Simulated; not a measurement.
**BAsO4: the gap against volume**

BAsO4, I-4, a = 4.439 Å, c = 6.742 Å. The structure is a COD entry; whether it is the stable form wasn't checked. The program: LDA, PAW, 420 eV, Γ-centred 8×8×8 mesh on 6 atoms, Gaussian smearing 0.02 eV; no spin polarisation. Shape and atoms are relaxed at each volume; x = ln(V/V0) with V0 = 11.068 Å³/atom. The gap is read at the mesh points alone.

```tsv
x	gap y (eV)
-0.0619	4.788
-0.0305	4.757
0.0000	4.722
0.0296	4.687
0.0583	?
```

Fit a straight line to the other rows, give the volume deformation potential of the gap and its pressure coefficient, and predict the missing gap. B0 = 51.6 GPa.

Means x = -0.01570, y = 4.7385; Σ(Δx)² = 0.004652, ΣΔxΔy = -0.005153; the slope is their ratio. y = 4.7211 − 1.1076 x. The slope is the deformation potential a = dE_g/d ln V = -1.11 eV, and dE_g/dP = −a/B0 = 21.5 meV/GPa. With a term in x² added, the coefficient of x becomes -1.160, 5 % more, which shows how far this figure hangs on the form. At x = 0.0583 the fit asked for gives 4.657 eV. The run gave 4.656 eV, so the fit is 0.001 eV too high, within the rms miss on the fitted rows (0.002 eV). The form still works here, 31 % of the fitted range beyond its end.

Semilocal functionals give gaps under the measured ones; changes of the gap mostly carry over better.

Wall-clock times with 6 atoms in the input, where recorded: LDA fixed-volume relaxation (7 runs), 87 s to 2.1 min each on one thread of AMD EPYC 7R43 (Zen 3); LDA cell relaxation, 1.9 min on one thread of Arm Neoverse V1. This isn't a like-for-like benchmark. The hosts were shared, so the times are rough. The program was a development build.
